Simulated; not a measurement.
EuF2:

```
Eu F
1.0
     0.00000    2.89800    2.89800
     2.89800    0.00000    2.89800
     2.89800    2.89800    0.00000
Eu F
1 2
Cartesian
  0.0000 0.0000 0.0000
  4.3470 4.3470 4.3470
  1.4490 1.4490 1.4490
```

Base run:

- Program: an electronic-structure code
- Functional: PBEsol
- Potentials or basis: built-in PAW
- Cutoff: 420 eV (not typed: the program's choice for these potentials)
- k mesh: 8 × 8 × 8
- Occupations: fermi-dirac, width 0.05 eV
- Spin: collinear spin, ferromagnetic start
- Starting moments: [7.0, 0.0, 0.0] μB
- Hubbard terms: Eu f U = 4 eV

Its results: band gap on the k mesh 1.36 eV, indirect (least direct gap 1.49 eV); pressure -0.3 GPa; net moment 7.00 μB per cell; site moments Eu +6.76; F -0.00 μB.

Problem. The run is repeated on the same cell with these changes: hubbard terms from Eu f U = 4 eV to Eu f U = 5 eV. What comes out?

Solution. Band gap on the k mesh 1.83 eV, indirect (least direct gap 1.96 eV); pressure -0.1 GPa; net moment 7.00 μB per cell; site moments Eu +6.76; F -0.01 μB.

Caveats: the magnetic or orbital state may not be the lowest; spin-orbit coupling is left out, which moves the levels of the heavy elements; a cell with one magnetic atom can't hold antiferromagnetic order, which such compounds often take; the PAW data sets come from PBE, with cores solved anew for the run's functional, which leaves a small shift of forces and pressure.

Time and hardware: of two timed runs behind this (PBEsol+U band structure; inputs of 3 atoms), the shorter took 9.5 s of wall time and the longer 11 s, on 2 threads of Intel Xeon Platinum 8488C (Sapphire Rapids). Launch command: `dft run input.yaml --threads 2 --pin off --max-ram 5632MiB --backend cpu --events-out ev --progress --plain --runs-dir out`. The hosts were shared, so the times are rough. The program was a development build.
